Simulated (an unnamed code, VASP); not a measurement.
# One calculation of AlP, two programs

Contents of INCAR:

```
  PREC = Accurate
  ENCUT = 520
  EDIFF = 1E-7
  ISMEAR = 0
  SIGMA = 0.05
  LREAL = False
  LASPH = True
  NELM = 60
  ALGO = Normal
  ISIF = 2
  LWAVE = False
  LCHARG = False
  GGA = CA
  NBANDS = 16
```

The input KPOINTS:

```
regular mesh
0
Gamma
  9 9 4
```

File POSCAR:

```
AlP
1.0
    3.8634827889      0.0000000000      0.0000000000
   -1.9317413945      3.3458742423      0.0000000000
    0.0000000000      0.0000000000      6.3414431500
Al P
2 2
Direct
    0.3333333333      0.6666666667     -0.0472388435
    0.6666666667      0.3333333333      0.4527611565
    0.3333333333      0.6666666667      0.3749310000
    0.6666666667      0.3333333333      0.8749310000
```

Input for the unnamed code:

```yaml
crystal:
  lattice:
    - [3.8634827889, 0.0, 0.0]
    - [-1.9317413945, 3.3458742423, 0.0]
    - [0.0, 0.0, 6.34144315]
  atoms:
    - { symbol: Al, position: [0.3333333333, 0.6666666667, -0.0472388435] }
    - { symbol: Al, position: [0.6666666667, 0.3333333333, 0.4527611565] }
    - { symbol: P, position: [0.3333333333, 0.6666666667, 0.374931] }
    - { symbol: P, position: [0.6666666667, 0.3333333333, 0.874931] }
basis:
  ecutwfc: 420
kpoints:
  mp_grid: { grid: [9, 9, 4] }
hamiltonian:
  xc: lda
scf:
  occupations: { method: gaussian, width: 0.05 }
output:
  forces: true
  stress: true
  eigenvalues: true
```

Change from the starting cell: all Al atoms moved -0.300 Å, as atom 1 along Cartesian [0 0 1].

Alike in both runs: task single point; functional LDA; k mesh 9 × 9 × 4; occupations gaussian, width 0.05 eV; no spin polarisation.

```csv
,VASP,unnamed code
version,VASP 6.6.1,unnamed code
potentials or method,"VASP PAW LDA potentials, release 64 (Al, P)","scalar-relativistic, plane waves, PAW"
plane-wave cutoff (eV),520,420
valence electrons in the cell,16,16
```

|  | VASP | unnamed code | unnamed code less VASP |
| --- | --- | --- | --- |
| gap on the k mesh at the Fermi level (eV) | 0.88 | 0.88 | -0.002 |
| least direct gap on the mesh (eV) | 1.31 | 1.30 | -0.009 |
| pressure (GPa) | 0.3 | 0.2 | -0.05 |
| largest component of the traceless stress (GPa) | 6.87 | 6.81 | -0.062 |
| rms of the force components (eV/Å) | 0.852 | 0.850 | -0.0023 |

Atom by atom the forces differ by 0.002 eV/Å (rms over components).

Caveats: an odd mesh through Γ misses points on the zone boundary, where band edges often lie; forces of over 1 eV/Å show positions far from the minimum, so gaps and moduli don't describe the material at rest.
